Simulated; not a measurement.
Level of theory: DFT PBE, scalar-relativistic, plane waves, PAW. All cells share a 420 eV cutoff and Γ-centred k meshes spaced at most 0.3 Å⁻¹ (0.19 for metals, 2π included).

Temperature and zero-point effects are left out. Only the structures computed here compete, so a lower one can exist. The k mesh leaves about 4 meV/atom of noise in metals. Spin–orbit coupling is left out. No run is spin-polarised.

5 distinct structures were compared, and only named types are asked about.

(1) Which is lower for Ta3Si, the TiAl3 (D0_22) or the Cu3Au (L1_2) structure, and by how much?

(2) Which is lower for Ta3Si, the A15 or the TiAl3 (D0_22) structure, and by how much?

(3) Which is lower for Ta3Si, the A15 or the Cu3Au (L1_2) structure, and by how much?

## Answers

(1) The Cu3Au (L1_2) structure, by 73 meV/atom. It takes 17.0 Å³/atom against 17.1.

(2) The A15 structure, by 184 meV/atom. It takes 16.8 Å³/atom against 17.1.

(3) The A15 structure, by 110 meV/atom. It takes 16.8 Å³/atom against 17.0.

Time and hardware: 7 of the runs behind this (PBE cell relaxation; inputs of 2 to 32 atoms) took 8.6 s to 6.6 min of wall time each (median 1.8 min), on 1 to 4 threads of Arm Neoverse N1 or Intel Xeon 6975P-C (Granite Rapids), where recorded. Some hosts were shared, and the program was a development build.
